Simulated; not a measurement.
A plane-wave DFT run (scalar-relativistic PAW potentials unless the input names others): input and command.

```yaml
crystal:
  lattice:
    - [0.0, 4.4085, 4.4085]
    - [4.4085, 0.0, 4.4085]
    - [4.4085, 4.4085, 0.0]
  atoms:
    - { symbol: K, position: [0.5, 0.5, 0.5] }
    - { symbol: Rb, position: [0.25, 0.25, 0.25] }
    - { symbol: Rb, position: [0.75, 0.75, 0.75] }
    - { symbol: Cr, position: [0.0, 0.0, 0.0], spin: 2.62 }
    - { symbol: F, position: [0.7821138467, 0.2178861533, 0.2178861533] }
    - { symbol: F, position: [0.2178861533, 0.7821138467, 0.2178861533] }
    - { symbol: F, position: [0.2178861533, 0.7821138467, 0.7821138467] }
    - { symbol: F, position: [0.7821138467, 0.2178861533, 0.7821138467] }
    - { symbol: F, position: [0.2178861533, 0.2178861533, 0.7821138467] }
    - { symbol: F, position: [0.7821138467, 0.7821138467, 0.2178861533] }
basis:
  ecutwfc: 420
kpoints:
  mp_grid: { grid: [6, 6, 6], shift: [0.5, 0.5, 0.5] }
hamiltonian:
  xc: pbe
scf:
  occupations: { method: gaussian, width: 0.02 }
  convergence: { dr2_threshold: 1.0e-11 }
output:
  forces: true
  eigenvalues: true
  stress: true
magnetization:
  spin_polarized: true
```

```bash
dft run input.yaml --threads 2 --pin off --max-ram 5120MiB --backend cpu --events-out ev --progress --plain --runs-dir out
```

Abridged log:
```
Warning: crystal.symmetry: narrowed to the stabiliser of the k-point mesh — unitary ops 48 → 12; excluded 36 operations that carry a point of the 6×6×6 mesh (shift [0.5, 0.5, 0.5]) off the mesh (the run samples exactly the mesh kpoints.mp_grid names, as under crystal.symmetry.detect: false, and its converged state has the mesh's symmetry, not the crystal's; ε∞, the Born charges and the force constants of a linear response (`dielectric:` by the response, `phonons.method: dfpt`) are averaged over those of the crystal's operations that the state keeps within a tolerance, where `mesh_tensors`, `un ...
Basis set: ecut = 420 eV, 3383 PW (Γ), exchange–correlation on 90×90×90 points (8 copies of the dense FFT grid, shifted against one another)
Bands: 53, of which v1, the nominal top of the filled ones, is band 42 counted from 1 (41 counted from 0)
Symmetry: 12 space group operations
k-points: 28 of 216
SCF iter   1: F=—  HF=-16321.339208 eV  |F-HF|=—  |Δ(HF+E_count)|=         —  Δρ=8.49e-2 (↑8.49e-2 ↓7.03e-2) dr2=3.24e1  dr2_m=1.00e0  M=3.000 μB ∫|m|=3.240 μB  β_m=0.30  ethr=3.10e-3  ⟨swp⟩=8.0  Hψ=12798  notcnv=0  defer=1
Mixer restart at iter 1: flushing history
spin=Collinear: Resta preconditioning applied to the charge; magnetization (m = ρ↑ − ρ↓) channel mixes plain (no charge-response kernel on spin).
SCF iter   2: F=—  HF=-16313.771941 eV  |F-HF|=—  |Δ(HF+E_count)|=    7.57e0  Δρ=3.02e-2 (↑3.02e-2 ↓2.43e-2) dr2=5.35e0  dr2_m=4.04e-1  M=3.000 μB ∫|m|=3.166 μB  β_m=0.37  ethr=3.10e-3  ⟨swp⟩=3.4  Hψ=6473  notcnv=0  defer=308
SCF iter   3: F=—  HF=-16312.413917 eV  |F-HF|=—  |Δ(HF+E_count)|=    1.36e0  Δρ=1.54e-2 (↑1.54e-2 ↓1.29e-2) dr2=1.59e0  dr2_m=1.28e-1  M=3.000 μB ∫|m|=3.152 μB  β_m=0.62  ethr=3.10e-3  ⟨swp⟩=3.1  Hψ=5804  notcnv=0  defer=314
SCF iter   4: F=—  HF=-16311.927879 eV  |F-HF|=—  |Δ(HF+E_count)|=   4.86e-1  Δρ=3.96e-3 (↑3.96e-3 ↓3.44e-3) dr2=9.29e-2  dr2_m=5.83e-4  M=3.000 μB ∫|m|=3.143 μB  β_m=0.71  ethr=1.91e-3  ⟨swp⟩=3.7  Hψ=5891  notcnv=0  defer=323
SCF iter   5: F=—  HF=-16311.928660 eV  |F-HF|=—  |Δ(HF+E_count)|=   7.80e-4  Δρ=2.00e-3 (↑2.00e-3 ↓1.55e-3) dr2=1.49e-2  dr2_m=1.72e-4  M=3.000 μB ∫|m|=3.149 μB  β_m=0.70  ethr=1.12e-4  ⟨swp⟩=3.5  Hψ=6387  notcnv=0  defer=315
SCF iter   6: F=—  HF=-16311.932418 eV  |F-HF|=—  |Δ(HF+E_count)|=   3.76e-3  Δρ=5.18e-4 (↑4.89e-4 ↓5.18e-4) dr2=1.89e-3  dr2_m=7.35e-6  M=3.000 μB ∫|m|=3.147 μB  β_m=0.85  ethr=1.80e-5  ⟨swp⟩=2.4  Hψ=5944  notcnv=0  defer=328
SCF iter   7: F=—  HF=-16311.933423 eV  |F-HF|=—  |Δ(HF+E_count)|=   1.01e-3  Δρ=1.30e-4 (↑1.30e-4 ↓7.17e-5) dr2=4.46e-5  dr2_m=2.37e-6  M=3.000 μB ∫|m|=3.146 μB  β_m=0.89  ethr=2.28e-6  ⟨swp⟩=2.0  Hψ=5216  notcnv=0  defer=328
SCF iter   8: F=—  HF=-16311.933876 eV  |F-HF|=—  |Δ(HF+E_count)|=   4.53e-4  Δρ=6.32e-5 (↑6.32e-5 ↓5.29e-5) dr2=2.14e-5  dr2_m=1.22e-7  M=3.000 μB ∫|m|=3.146 μB  β_m=0.95  ethr=5.37e-8  ⟨swp⟩=2.0  Hψ=4705  notcnv=0  defer=328
SCF iter   9: F=—  HF=-16311.933882 eV  |F-HF|=—  |Δ(HF+E_count)|=   6.34e-6  Δρ=9.66e-6 (↑9.66e-6 ↓7.08e-6) dr2=6.75e-7  dr2_m=5.82e-9  M=3.000 μB ∫|m|=3.146 μB  β_m=0.97  ethr=2.57e-8  ⟨swp⟩=2.0  Hψ=5036  notcnv=0  defer=328
SCF iter  10: F=—  HF=-16311.933883 eV  |F-HF|=—  |Δ(HF+E_count)|=   4.56e-7  Δρ=2.66e-6 (↑2.66e-6 ↓2.18e-6) dr2=7.04e-8  dr2_m=3.13e-10  M=3.000 μB ∫|m|=3.146 μB  β_m=0.99  ethr=8.13e-10  ⟨swp⟩=2.0  Hψ=4265  notcnv=0  defer=328
SCF iter  11: F=—  HF=-16311.933883 eV  |F-HF|=—  |Δ(HF+E_count)|=   2.47e-8  Δρ=6.80e-7 (↑6.80e-7 ↓5.34e-7) dr2=2.96e-9  dr2_m=3.04e-11  M=3.000 μB ∫|m|=3.146 μB  β_m=0.99  ethr=8.48e-11  ⟨swp⟩=2.0  Hψ=4514  notcnv=0  defer=328
SCF iter  12: F=—  HF=-16311.933883 eV  |F-HF|=—  |Δ(HF+E_count)|=  6.91e-10  Δρ=2.10e-7 (↑2.10e-7 ↓1.70e-7) dr2=2.58e-10  dr2_m=3.54e-12  M=3.000 μB ∫|m|=3.146 μB  β_m=1.00  ethr=3.57e-12  ⟨swp⟩=2.1  Hψ=4538  notcnv=0  defer=328
SCF iter  13: F=—  HF=-16311.933883 eV  |F-HF|=—  |Δ(HF+E_count)|=  3.78e-10  Δρ=1.01e-7 (↑1.01e-7 ↓9.59e-8) dr2=3.69e-11  dr2_m=1.89e-13  M=3.000 μB ∫|m|=3.146 μB  β_m=0.88  ethr=1.00e-12  ⟨swp⟩=2.5  Hψ=4937  notcnv=0  defer=328
SCF iter  14: F=-16311.933883 eV  HF=-16311.933883 eV  |F-HF|=7.28e-12  |Δ(HF+E_count)|=  7.28e-12  Δρ=1.63e-8 (↑1.63e-8 ↓1.20e-8) dr2=1.48e-12  dr2_m=1.73e-14  M=3.000 μB ∫|m|=3.146 μB  ethr=1.00e-12  ⟨swp⟩=13.0  Hψ=17200  notcnv=0
SCF 1 converged in 14 iterations: F = -16311.933883 eV  dr2 = 1.48e-12
SCF converged after 14 iterations
Magnetization: 3.0000 μB (43.0000 up, 40.0000 down)
Absolute magnetization: 3.1557 μB (∫|ρ↑−ρ↓|, with the PAW one-centre terms)
Spin contamination: 0.0117 ħ² per cell (⟨S²⟩ above its minimum at these occupations)
Per-site moments (μB) at R_I (Å): [(-0.00116833, 1.02605158), (0.00076028, 1.29117170), (0.00076028, 1.29117170), (2.36202667, 0.79245466), (0.01682844, 0.79245466), (0.01682844, 0.79245466), (0.01682844, 0.79245466), (0.01682844, 0.79245466), (0.01682844, 0.79245466), (0.01682844, 0.79245466)]
Free energy (F): -16311.933883 eV
Harris-Foulkes:  -16311.933883 eV  (|F-HF|=7.28e-12)
Internal energy: -16311.933883 eV  (E = F + TS)
E sigma→0 (E₀):  -16311.933883 eV
Fermi energy:    6.520280 eV
--- Forces (eV/Å), atoms counted from 1 ---
  atom   1  K      0.00000000     0.00000000     0.00000000
  atom   2  Rb    -0.00000122    -0.00000122    -0.00000122
  atom   3  Rb     0.00000122     0.00000122     0.00000122
  atom   4  Cr     0.00000000     0.00000000     0.00000000
  atom   5  F      0.00168801     0.00000798     0.00000798
  atom   6  F      0.00000798     0.00168801     0.00000798
  atom   7  F     -0.00168801    -0.00000798    -0.00000798
  atom   8  F     -0.00000798    -0.00168801    -0.00000798
  atom   9  F      0.00000798     0.00000798     0.00168801
  atom  10  F     -0.00000798    -0.00000798    -0.00168801
--- Stress (GPa, compression-positive) ---
        2.079443      -0.000004      -0.000004
       -0.000004       2.079443      -0.000004
       -0.000004      -0.000004       2.079443
  P = ⅓ Tr σ = 2.0794 GPa (20.794 kbar)
```

Apart from outputs, empty bands and the relaxation, which only the reference makes, the input differs from a reference run on usual settings in scf.convergence.dr2_threshold: not typed → 1e-11; kpoints.mp_grid.shift: not typed → [0.5, 0.5, 0.5]. The reference, at the same geometry, ended its own course with pressure 2.08 GPa, largest force 0.002 eV/Å, gap on the mesh 2.54 eV. This run converged in 14 SCF iterations with an energy at zero smearing 0.04 meV/atom above the reference's, pressure 2.08 GPa, largest force 0.002 eV/Å, gap on the mesh 2.56 eV.

Moments start parallel, and another magnetic order may lie lower. No Hubbard U is used, which oxides and halides of open 3d shells often need for their gap.

The run took 38 s on 2 threads of AMD EPYC (Zen 3), with other jobs on the host, peak memory 0.75 GiB.